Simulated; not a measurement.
Input, command and steps of a relaxation.

```yaml
crystal:
  lattice:
    - [-4.8271903445, -4.8271903445, 0.0]
    - [-4.8271903445, 4.8271903445, 0.0]
    - [4.8271903445, 0.0, -6.4763045098]
  atoms:
    - { symbol: Sn, position: [0.1269633617, 0.6249409044, 0.2405481917] }
    - { symbol: Sn, position: [0.875, 0.375, 0.75] }
    - { symbol: Sn, position: [0.625, 0.125, 0.25] }
    - { symbol: Sn, position: [0.375, 0.875, 0.75] }
    - { symbol: Sn, position: [0.75, 0.75, 0.5] }
    - { symbol: Sn, position: [0.5, 0.5, 0.0] }
    - { symbol: Sn, position: [0.2403455558, 0.2541638634, 0.5024157069] }
    - { symbol: Sn, position: [0.9936631949, 1.0071135318, -0.0072452363] }
    - { symbol: S, position: [0.1322244854, 0.9330009634, 0.2552311692] }
    - { symbol: O, position: [0.875, 0.6815765231, 0.75] }
    - { symbol: O, position: [0.625, 0.4315765231, 0.25] }
    - { symbol: O, position: [0.375, 0.1815765231, 0.75] }
    - { symbol: O, position: [0.125, 0.3184234769, 0.25] }
    - { symbol: O, position: [0.875, 0.0684234769, 0.75] }
    - { symbol: O, position: [0.625, 0.8184234769, 0.25] }
    - { symbol: O, position: [0.375, 0.5684234769, 0.75] }
    - { symbol: O, position: [0.4434234769, 0.75, 0.5] }
    - { symbol: O, position: [0.1934234769, 0.5, 0.0] }
    - { symbol: O, position: [0.9434234769, 0.25, 0.5] }
    - { symbol: O, position: [0.6934234769, 0.0, 0.0] }
    - { symbol: O, position: [0.0565765231, 0.75, 0.5] }
    - { symbol: O, position: [0.8065765231, 0.5, 0.0] }
    - { symbol: O, position: [0.5565765231, 0.25, 0.5] }
    - { symbol: O, position: [0.3065765231, 0.0, 0.0] }
  host:
    lattice:
      - [4.8271903445, 0.0, 0.0]
      - [0.0, 4.8271903445, 0.0]
      - [0.0, 0.0, 3.2381522549]
    atoms:
      - { symbol: Sn, position: [0.5, 0.5, 0.5] }
      - { symbol: Sn, position: [0.0, 0.0, 0.0] }
      - { symbol: O, position: [0.1934234769, 0.8065765231, 0.5] }
      - { symbol: O, position: [0.8065765231, 0.1934234769, 0.5] }
      - { symbol: O, position: [0.3065765231, 0.3065765231, 0.0] }
      - { symbol: O, position: [0.6934234769, 0.6934234769, 0.0] }
basis:
  ecutwfc: 420
  xc_grid: 2
kpoints:
  mp_grid: { grid: [3, 3, 3], shift: [0.0, 0.0, 0.0] }
hamiltonian:
  xc: pbe
scf:
  occupations: { method: gaussian, width: 0.01 }
output:
  forces: true
  stress: false
  eigenvalues: true
  charged_corrections:
    defect_position: [0.125, 0.93157652, 0.25]
    epsilon: [[14.0248, 0.0, 0.0], [0.0, 14.0248, 0.0], [0.0, 0.0, 10.8937]]
  write_density: true
  write_potential: true
  elf: true
  volumetric_format: npy
relax:
  adjacent_minimum: "off"
  f_tol: 0.025
  max_steps: 45
```

```bash
dft run input.yaml --threads 4 --pin off --max-ram 10240MiB --backend cpu --events-out ev --progress --plain --runs-dir out
```

All numbers below come from an electronic-structure code, DFT PBE, scalar-relativistic, plane waves, PAW.

The cell holds a point defect: S on a O site (f), neutral.

Of 8 frames 8 are shown, positions in Å and forces in eV/Å; the SCF threshold varies from step to step.

```xyz
24
Lattice="-4.8272 -4.8272 0.0000 -4.8272 4.8272 0.0000 4.8272 0.0000 -6.4763" Properties=species:S:1:pos:R:3:forces:R:3 pbc="T T T" step=1 free_energy_over_end_meV_per_atom=104.41
Sn   -2.4684    2.4038   -1.5579    7.2305   -6.1888   -1.3592
Sn   -2.4136   -2.4136   -4.8572    0.0917    0.5788    0.5136
Sn   -2.4136   -2.4136   -1.6191    0.1390    0.4320    0.0062
Sn   -2.4136    2.4136   -4.8572    0.0794    0.2070    0.1957
Sn   -4.8272    0.0000   -3.2382    0.1662   -0.3762    0.1470
Sn   -4.8272    0.0000    0.0000   -0.0205   -0.3494    0.0449
Sn    0.0382    0.0667   -3.2538   -3.9706    2.5622   -5.5713
Sn   -9.6931    0.0649    0.0469   -1.6847    1.3267    2.7766
S    -3.9100    3.8655   -1.6530   -0.8790    0.4022    2.0329
O    -3.8935   -0.9337   -4.8572   -0.0708    0.0552    0.0894
O    -3.8935   -0.9337   -1.6191   -0.0213    0.0434    0.0858
O     0.9337   -0.9337   -4.8572   -0.0426    0.1210   -0.3426
O    -0.9337    0.9337   -1.6191   -0.8808    0.9205    0.1320
O    -0.9337   -3.8935   -4.8572   -0.3835    0.3614    0.3958
O    -5.7609    0.9337   -1.6191   -0.0100    0.0182    0.0615
O    -0.9337    0.9337   -4.8572    0.0632    0.0142   -0.1079
O    -3.3473    1.4799   -3.2382   -0.1087   -0.3378   -0.2212
O    -3.3473    1.4799    0.0000   -0.2913   -0.5894    0.8839
O    -3.3473   -3.3473   -3.2382    0.5345    0.6853   -0.2791
O    -3.3473   -3.3473    0.0000    0.1666    0.3067    0.1774
O    -1.4799    3.3473   -3.2382    0.1337   -0.0444   -0.0589
O    -6.3071   -1.4799    0.0000    0.2313   -0.0121    0.4395
O    -1.4799   -1.4799   -3.2382   -0.2277   -0.0703   -0.2839
O    -1.4799   -1.4799    0.0000   -0.2445   -0.0664    0.2418
24
Lattice="-4.8272 -4.8272 0.0000 -4.8272 4.8272 0.0000 4.8272 0.0000 -6.4763" Properties=species:S:1:pos:R:3:forces:R:3 pbc="T T T" step=2 free_energy_over_end_meV_per_atom=23.97
Sn   -2.3241    2.2748   -1.5801    1.1858   -0.6610   -0.8090
Sn   -2.4181   -2.3913   -4.8476   -0.3081    0.4829    0.0882
Sn   -2.4100   -2.4017   -1.6178    0.1763    0.0045    0.0972
Sn   -2.4193    2.4255   -4.8516   -0.4004    0.4413   -0.0780
Sn   -4.8246   -0.0090   -3.2282    0.1301   -0.1801    0.3373
Sn   -4.8287   -0.0081   -0.0067    0.1436   -0.2005   -0.4669
Sn   -0.0395    0.1189   -3.3539   -0.7774   -0.1005   -0.8897
Sn   -9.7347    0.1005    0.1127   -0.1718    0.0556    0.7681
S    -3.9178    3.8586   -1.6228    0.6862   -0.8784    0.1161
O    -3.8996   -0.9281   -4.8471   -0.1957    0.1846    0.2005
O    -3.8918   -0.9342   -1.6152   -0.0124    0.0261    0.0027
O     0.9294   -0.9277   -4.8765   -0.1817    0.1987   -0.1568
O    -0.9125    0.9159   -1.6189   -0.2544    0.3017   -0.0446
O    -0.9593   -3.8688   -4.8118   -0.2064    0.1977    0.4399
O    -5.7624    0.9357   -1.6171    0.0047   -0.0233    0.0148
O    -0.9563    0.9558   -4.9068   -0.1249    0.1297   -0.2951
O    -3.3407    1.4578   -3.2479    0.1756   -0.2607   -0.1846
O    -3.3338    1.4579    0.0178   -0.0151   -0.4115    0.5141
O    -3.3490   -3.3281   -3.2491    0.0895    0.3987   -0.1700
O    -3.3492   -3.3340    0.0089   -0.0213    0.2983    0.2280
O    -1.4640    3.3391   -3.2436    0.1680   -0.2675   -0.0674
O    -6.2913   -1.4946    0.0091    0.2936   -0.1068    0.3121
O    -1.4919   -1.4737   -3.2468   -0.1242    0.2537   -0.2400
O    -1.4909   -1.4744    0.0127   -0.2593    0.1164    0.2830
24
Lattice="-4.8272 -4.8272 0.0000 -4.8272 4.8272 0.0000 4.8272 0.0000 -6.4763" Properties=species:S:1:pos:R:3:forces:R:3 pbc="T T T" step=3 free_energy_over_end_meV_per_atom=8.54
Sn   -2.2327    2.2480   -1.6112    0.1843    0.2518   -0.1114
Sn   -2.4481   -2.3691   -4.8508   -0.1143    0.1130   -0.1364
Sn   -2.4158   -2.3935   -1.6164    0.0443   -0.0508   -0.0070
Sn   -2.4502    2.4549   -4.8560   -0.1149    0.1145    0.1355
Sn   -4.8022   -0.0157   -3.2072   -0.0695    0.0441   -0.0559
Sn   -4.8055   -0.0129   -0.0287   -0.0455    0.0579    0.0946
Sn   -0.0827    0.1060   -3.3764   -0.0311    0.1704   -0.3571
Sn   -9.7458    0.1056    0.1421    0.0703    0.1705    0.3299
S    -4.0062    3.6792   -1.6182   -0.0985   -0.3288    0.0431
O    -3.9217   -0.8998   -4.8337    0.0745   -0.1465   -0.3234
O    -3.8795   -0.9241   -1.6167   -0.1007    0.0431    0.0129
O     0.9008   -0.8998   -4.8785    0.1497   -0.1949    0.2859
O    -0.8126    0.9447   -1.6204    0.0410   -0.2304    0.0535
O    -0.9634   -3.8400   -4.7402    0.0383   -0.0148    0.1418
O    -5.7737    0.9315   -1.6174   -0.1888    0.0944   -0.0076
O    -0.9632    0.9846   -4.9651    0.0267    0.0132   -0.2049
O    -3.2359    1.3639   -3.2772    0.0038    0.0735    0.1734
O    -3.2330    1.3646    0.0423   -0.0157    0.0468   -0.1011
O    -3.4272   -3.2568   -3.2671    0.2523   -0.0674    0.2943
O    -3.4234   -3.2611    0.0323    0.1982   -0.0887   -0.2819
O    -1.3759    3.2637   -3.2697   -0.1405    0.0822    0.1698
O    -6.2019   -1.5623    0.0375   -0.1429    0.0649   -0.1565
O    -1.5907   -1.3699   -3.2753   -0.0095   -0.1221    0.2314
O    -1.5892   -1.3751    0.0439   -0.0118   -0.0956   -0.2232
24
Lattice="-4.8272 -4.8272 0.0000 -4.8272 4.8272 0.0000 4.8272 0.0000 -6.4763" Properties=species:S:1:pos:R:3:forces:R:3 pbc="T T T" step=4 free_energy_over_end_meV_per_atom=3.82
Sn   -2.2224    2.2831   -1.6165    0.1645    0.3287   -0.0009
Sn   -2.4490   -2.3648   -4.8543   -0.0594    0.0035   -0.0645
Sn   -2.3971   -2.3864   -1.6161   -0.0106    0.0346   -0.0107
Sn   -2.4501    2.4609   -4.8540   -0.0519    0.0193    0.0508
Sn   -4.7934   -0.0089   -3.2080   -0.0173    0.0597   -0.0257
Sn   -4.7957   -0.0070   -0.0268    0.0071    0.0654    0.0583
Sn   -0.0761    0.1120   -3.3745    0.0952    0.1747   -0.0598
Sn   -9.7330    0.1138    0.1408    0.1073    0.1549    0.0507
S    -4.1513    3.5416   -1.6171    0.0504   -0.3008    0.0188
O    -3.9298   -0.9121   -4.8434    0.0285   -0.1014   -0.1412
O    -3.8828   -0.9279   -1.6164   -0.0938   -0.0210    0.0025
O     0.8953   -0.9119   -4.8675    0.0640   -0.1303    0.1228
O    -0.8046    0.9578   -1.6187   -0.0220   -0.0588    0.0281
O    -0.9383   -3.8159   -4.7355    0.0640   -0.0281    0.0177
O    -5.7867    0.9153   -1.6170   -0.1314    0.0222   -0.0086
O    -0.9380    1.0102   -4.9712    0.0495   -0.0112   -0.0508
O    -3.2151    1.3594   -3.2719   -0.0074    0.0236    0.0254
O    -3.2132    1.3594    0.0376   -0.0142    0.0175   -0.0054
O    -3.3914   -3.2795   -3.2521    0.1131   -0.1221    0.1804
O    -3.3893   -3.2816    0.0186    0.0906   -0.1278   -0.1750
O    -1.3914    3.2920   -3.2657   -0.0977    0.0968    0.1119
O    -6.2179   -1.5347    0.0331   -0.1042    0.0828   -0.1230
O    -1.6050   -1.3526   -3.2801   -0.1143   -0.0998    0.0731
O    -1.6035   -1.3555    0.0484   -0.1095   -0.0814   -0.0751
24
Lattice="-4.8272 -4.8272 0.0000 -4.8272 4.8272 0.0000 4.8272 0.0000 -6.4763" Properties=species:S:1:pos:R:3:forces:R:3 pbc="T T T" step=5 free_energy_over_end_meV_per_atom=1.38
Sn   -2.1879    2.3419   -1.6183   -0.2294    0.3467    0.0400
Sn   -2.4511   -2.3684   -4.8575   -0.0005   -0.0824    0.0150
Sn   -2.3886   -2.3731   -1.6167   -0.0701    0.0309    0.0020
Sn   -2.4509    2.4587   -4.8525   -0.0014   -0.0801   -0.0240
Sn   -4.7851    0.0090   -3.2115    0.0561    0.0886   -0.0387
Sn   -4.7856    0.0097   -0.0213    0.0638    0.0781    0.0311
Sn   -0.0585    0.1128   -3.3585    0.1012   -0.1409    0.1191
Sn   -9.7122    0.1144    0.1249    0.0805   -0.1540   -0.1049
S    -4.2784    3.3935   -1.6162    0.4048    0.2160   -0.0014
O    -3.9454   -0.9365   -4.8529   -0.0564   -0.0172    0.0314
O    -3.9113   -0.9424   -1.6161   -0.0450   -0.0948   -0.0044
O     0.8828   -0.9370   -4.8571   -0.0691   -0.0073   -0.0244
O    -0.7907    0.9798   -1.6163    0.0010    0.0184   -0.0119
O    -0.9013   -3.7915   -4.7501    0.0373    0.0484   -0.0340
O    -5.8147    0.8971   -1.6164    0.0476   -0.0884   -0.0036
O    -0.9014    1.0358   -4.9593    0.0363    0.0477    0.0438
O    -3.1875    1.3585   -3.2606   -0.0120   -0.0461   -0.0969
O    -3.1868    1.3575    0.0281   -0.0142   -0.0384    0.0799
O    -3.3397   -3.3271   -3.2303   -0.0386   -0.0740   -0.0395
O    -3.3399   -3.3279   -0.0031   -0.0210   -0.0588    0.0407
O    -1.4205    3.3482   -3.2664   -0.0693   -0.0034    0.0271
O    -6.2469   -1.4796    0.0335   -0.0775   -0.0072   -0.0468
O    -1.6396   -1.3329   -3.2876   -0.0604    0.0100    0.0029
O    -1.6386   -1.3337    0.0541   -0.0627    0.0093   -0.0026
24
Lattice="-4.8272 -4.8272 0.0000 -4.8272 4.8272 0.0000 4.8272 0.0000 -6.4763" Properties=species:S:1:pos:R:3:forces:R:3 pbc="T T T" step=6 free_energy_over_end_meV_per_atom=0.07
Sn   -2.1582    2.3873   -1.6168    0.0136   -0.0292    0.0017
Sn   -2.4523   -2.3779   -4.8546   -0.0115   -0.0055    0.0070
Sn   -2.4140   -2.3895   -1.6166    0.0053   -0.0228    0.0001
Sn   -2.4522    2.4492   -4.8550   -0.0118   -0.0055   -0.0087
Sn   -4.7743    0.0266   -3.2143   -0.0094   -0.0097   -0.0107
Sn   -4.7743    0.0266   -0.0190   -0.0102   -0.0098    0.0101
Sn   -0.0632    0.0945   -3.3543   -0.0305    0.0060   -0.0199
Sn   -9.7177    0.0947    0.1210   -0.0306    0.0056    0.0206
S    -4.2372    3.4156   -1.6165   -0.0465    0.0016   -0.0007
O    -3.9665   -0.9585   -4.8459    0.0048   -0.0118   -0.0071
O    -3.9519   -0.9787   -1.6166   -0.0083   -0.0252   -0.0004
O     0.8609   -0.9585   -4.8638    0.0041   -0.0119    0.0090
O    -0.7888    0.9908   -1.6167    0.0246   -0.0210   -0.0007
O    -0.8771   -3.7701   -4.7610    0.0017    0.0071   -0.0070
O    -5.8060    0.9005   -1.6166    0.0284    0.0485    0.0000
O    -0.8770    1.0570   -4.9484    0.0016    0.0072    0.0070
O    -3.1693    1.3544   -3.2580   -0.0088   -0.0004    0.0083
O    -3.1693    1.3543    0.0247   -0.0092   -0.0006   -0.0080
O    -3.3342   -3.3588   -3.2373    0.0379    0.0186    0.0013
O    -3.3342   -3.3588    0.0042    0.0394    0.0198   -0.0024
O    -1.4417    3.3846   -3.2783   -0.0138   -0.0128   -0.0085
O    -6.2688   -1.4427    0.0449   -0.0131   -0.0116    0.0093
O    -1.6562   -1.3381   -3.2762    0.0213    0.0321    0.0274
O    -1.6562   -1.3379    0.0430    0.0201    0.0305   -0.0278
24
Lattice="-4.8272 -4.8272 0.0000 -4.8272 4.8272 0.0000 4.8272 0.0000 -6.4763" Properties=species:S:1:pos:R:3:forces:R:3 pbc="T T T" step=7 free_energy_over_end_meV_per_atom=0.07
Sn   -2.1582    2.3873   -1.6168    0.0156   -0.0260    0.0018
Sn   -2.4523   -2.3779   -4.8546   -0.0116   -0.0062    0.0072
Sn   -2.4140   -2.3895   -1.6166    0.0036   -0.0239    0.0002
Sn   -2.4522    2.4492   -4.8550   -0.0119   -0.0063   -0.0089
Sn   -4.7743    0.0266   -3.2143   -0.0086   -0.0081   -0.0108
Sn   -4.7743    0.0266   -0.0190   -0.0094   -0.0083    0.0102
Sn   -0.0632    0.0945   -3.3543   -0.0311    0.0047   -0.0196
Sn   -9.7177    0.0947    0.1210   -0.0311    0.0043    0.0203
S    -4.2372    3.4156   -1.6165   -0.0467    0.0014   -0.0007
O    -3.9665   -0.9585   -4.8459    0.0050   -0.0117   -0.0072
O    -3.9519   -0.9787   -1.6166   -0.0080   -0.0254   -0.0004
O     0.8609   -0.9585   -4.8638    0.0043   -0.0117    0.0092
O    -0.7888    0.9908   -1.6167    0.0252   -0.0209   -0.0007
O    -0.8771   -3.7701   -4.7610    0.0014    0.0070   -0.0069
O    -5.8060    0.9005   -1.6166    0.0284    0.0484    0.0000
O    -0.8770    1.0570   -4.9484    0.0012    0.0071    0.0069
O    -3.1693    1.3544   -3.2580   -0.0091   -0.0005    0.0080
O    -3.1693    1.3543    0.0247   -0.0095   -0.0007   -0.0078
O    -3.3342   -3.3588   -3.2373    0.0380    0.0188    0.0015
O    -3.3342   -3.3588    0.0042    0.0395    0.0200   -0.0025
O    -1.4417    3.3846   -3.2783   -0.0139   -0.0132   -0.0082
O    -6.2688   -1.4427    0.0449   -0.0132   -0.0120    0.0089
O    -1.6562   -1.3381   -3.2762    0.0216    0.0323    0.0273
O    -1.6562   -1.3379    0.0430    0.0203    0.0306   -0.0277
24
Lattice="-4.8272 -4.8272 0.0000 -4.8272 4.8272 0.0000 4.8272 0.0000 -6.4763" Properties=species:S:1:pos:R:3:forces:R:3 pbc="T T T" step=8 free_energy_over_end_meV_per_atom=0.00
Sn   -2.1637    2.3812   -1.6167    0.0060   -0.0042    0.0003
Sn   -2.4521   -2.3778   -4.8534    0.0011    0.0072   -0.0023
Sn   -2.4117   -2.3893   -1.6166    0.0081   -0.0022    0.0002
Sn   -2.4521    2.4493   -4.8562    0.0010    0.0073    0.0018
Sn   -4.7760    0.0227   -3.2147   -0.0072   -0.0010    0.0025
Sn   -4.7760    0.0227   -0.0186   -0.0071   -0.0010   -0.0026
Sn   -0.0633    0.0962   -3.3548    0.0071    0.0017    0.0029
Sn   -9.7177    0.0963    0.1215    0.0071    0.0015   -0.0029
S    -4.2426    3.4141   -1.6166   -0.0054    0.0144    0.0001
O    -3.9718   -0.9645   -4.8464   -0.0009    0.0016    0.0011
O    -3.9603   -0.9890   -1.6166    0.0022   -0.0066    0.0000
O     0.8554   -0.9646   -4.8632   -0.0011    0.0016   -0.0009
O    -0.7768    1.0007   -1.6166   -0.0089   -0.0053   -0.0002
O    -0.8714   -3.7645   -4.7613   -0.0002   -0.0006   -0.0011
O    -5.7954    0.9094   -1.6166    0.0062    0.0034   -0.0001
O    -0.8714    1.0627   -4.9483   -0.0002   -0.0007    0.0012
O    -3.1699    1.3507   -3.2589    0.0057   -0.0042    0.0081
O    -3.1699    1.3507    0.0256    0.0054   -0.0042   -0.0084
O    -3.3232   -3.3642   -3.2374   -0.0014   -0.0028   -0.0027
O    -3.3231   -3.3642    0.0042   -0.0013   -0.0026    0.0027
O    -1.4495    3.3863   -3.2775   -0.0013    0.0005   -0.0023
O    -6.2767   -1.4409    0.0442   -0.0011    0.0008    0.0024
O    -1.6602   -1.3287   -3.2742   -0.0069   -0.0024   -0.0048
O    -1.6602   -1.3287    0.0409   -0.0071   -0.0025    0.0048
```

It took 3.8 min on 4 threads of Arm Neoverse V2 (shared host), peak memory 1.3 GiB.